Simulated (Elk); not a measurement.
# GaAs: the change of interstitial charge with volume per atom

All results are calculated (Elk 11.2.3 patched). All-electron APW+lo DFT of a crystal at fixed atoms; charges and moments inside the muffin-tin spheres and between them, moments signed along the start.

Cell of the first row (space group F-43m, No. 216):
```
CELL_PARAMETERS angstrom
0.00000 2.76910 2.76910
2.76910 0.00000 2.76910
2.76910 2.76910 0.00000
ATOMIC_POSITIONS crystal
Ga 0.00000 0.00000 0.00000
As 0.75000 0.75000 0.75000
```

Settings of every row: method all-electron APW+lo; functional PBE; relativity scalar; k mesh 9x9x9; filling fermi-dirac; smearing width 0.0544 eV; radius times cutoff 8; density cutoff 16 1/bohr; wave l max 10; potential l max 7; inner l max 3; radial mesh scale 2; empty states per atom 8; radial step 4; loop limit 120; point nuclei yes; added local orbitals none.

Atom:
| element | start moment (sign of the seed field) | sphere radius (Å) |
| --- | --- | --- |
| Ga | 0 | 1.1219 |
| As | 0 | 1.1219 |

Limits of some rows: small gap, it may come from the mesh (row 8, 9, 10, 11).

| row | volume per atom (Å³) | interstitial charge (electrons) |
| --- | --- | --- |
| 1 | 21.234 | 4.0442 |
| 2 | 21.686 | 4.0794 |
| 3 | 21.912 | 4.0963 |
| 4 | 22.138 | ? |
| 5 | 22.364 | 4.1284 |
| 6 | 22.59 | 4.1438 |
| 7 | 22.815 | 4.1587 |
| 8 | 23.041 | 4.1731 |
| 9 | 23.267 | 4.1871 |
| 10 | 23.493 | 4.2007 |
| 11 | 23.945 | 4.2266 |

Question: what interstitial charge should row 4 give?

Worked fit of interstitial charge. Take t = volume per atom − 23, in Å³. The shown rows have t = -1.766, -1.314, -1.088, -0.636, -0.41, -0.185, 0.041, 0.267, 0.493, 0.945. Least squares give interstitial charge = 4.17058 + 0.063459 × t − 0.004552 × t² electrons; a straight line predicts inner rows, each left out in turn, worse (root mean square 0.0022 against 9.4e-05 electrons). The rows lie off it by -0.0001, 0.0001, 0.0002, 0.0000, 0.0000, 0.0000, -0.0001, -0.0001, -0.0001, 0.0001. The withheld row has t = -0.862, so the fit gives 4.17058 + 0.063459 × (-0.862) − 0.004552 × (-0.862)² = 4.1125 electrons.

The calculation gave 4.1126 electrons. The fit lies 0.0001 electrons (0.055 % of the column's range) below it, one unit of the last digit.

Run times: 11 timed runs behind this (inputs of 2 atoms) took 68 s to 2.2 min of wall time each (median 2 min), on one thread of Arm Neoverse N1 or Arm Neoverse V2 (where recorded). Launch command of the longest: `OMP_NUM_THREADS=1 elk`. Some hosts were shared, so the times are rough.
